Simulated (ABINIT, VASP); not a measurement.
This is a calculation of SiRu for ABINIT 10.8.3 (patched build). The cell comes from a database or a generator and needn't be the stable form of this composition.

The input run.abi:

```
pp_dirpath "./"
pseudos "Ru.GGA_PBE-JTH.xml, Si.GGA_PBE-JTH.xml"

acell 8.8979556999 8.8979556999 8.8979556999
rprim
     1.0000000000     0.0000000000     0.0000000000
     0.0000000000     1.0000000000     0.0000000000
     0.0000000000     0.0000000000     1.0000000000
ntypat 2
znucl 44 14
natom 8
typat 1 1 1 1 2 2 2 2
xred
     0.1294055100     0.1294055100     0.1294055100
     0.3705944900     0.8705944900     0.6294055100
     0.6294055100     0.3705944900     0.8705944900
     0.8705944900     0.6294055100     0.3705944900
     0.8375777300     0.8375777300     0.8375777300
     0.6624222700     0.1624222700     0.3375777300
     0.3375777300     0.6624222700     0.1624222700
     0.1624222700     0.3375777300     0.6624222700

ecut 15.0
pawecutdg 30.0
pawxcdev 0

kptopt 1
ngkpt 6 6 6
nshiftk 1
shiftk 0.0 0.0 0.0

ixc 11

nband 48
occopt 3
tsmear 0.05 eV

nstep 100
tolvrs 1.0e-9

iomode 3
prtwf 0
prtden 0
prteig 0
prtebands 0
enunit 2
prtvol 2
```

Potentials or basis: JTH PAW PBE v2.0.

The run is started by

```bash
$ abinit run.abi > log 2>&1
```

Question: Translate it to VASP 6.6.1. Potentials or basis there: PBE PAW files Ru_pv, Si, 520 eV.

Answer: As run (cutoffs and basis follow the program's own potentials, and thresholds, step limits or extra output files can differ):

The input INCAR:

```
  PREC = Accurate
  ENCUT = 520
  EDIFF = 1E-7
  ISMEAR = -1
  SIGMA = 0.05
  LREAL = False
  LASPH = True
  NELM = 100
  ALGO = Normal
  ISIF = 2
  LWAVE = False
  LCHARG = True
  GGA = PE
  LELF = True
  LVHAR = True
  NBANDS = 46
```

The input KPOINTS:

```
Automatic mesh
0
Gamma
  6 6 6
```

File POSCAR:

```
SiRu
1.0
    4.7085953800      0.0000000000      0.0000000000
    0.0000000000      4.7085953800      0.0000000000
    0.0000000000      0.0000000000      4.7085953800
Ru Si
4 4
Direct
    0.1294055100      0.1294055100      0.1294055100
    0.3705944900      0.8705944900      0.6294055100
    0.6294055100      0.3705944900      0.8705944900
    0.8705944900      0.6294055100      0.3705944900
    0.8375777300      0.8375777300      0.8375777300
    0.6624222700      0.1624222700      0.3375777300
    0.3375777300      0.6624222700      0.1624222700
    0.1624222700      0.3375777300      0.6624222700
```

Potentials or basis: VASP PAW PBE potentials, release 64 (Ru_pv, Si).

Command:

```bash
$ cat potpaw_PBE.64/Ru_pv/POTCAR potpaw_PBE.64/Si/POTCAR > POTCAR
$ mpirun -np 1 vasp_std > vasp.out
```

Both were run:

|  | ABINIT | VASP |
| --- | --- | --- |
| Pressure | 4.4 GPa | 4.3 GPa |
| Largest force | 0.114 eV/Å | 0.111 eV/Å |

The potentials hold 80 and 72 valence electrons a cell.

Pressure is positive in compression.

Wall times: PBE single point in ABINIT, 5.5 min on one thread of Arm Neoverse V1. The times give a sense of scale, and aren't a controlled comparison. The hosts were shared with other jobs, which can slow a run.
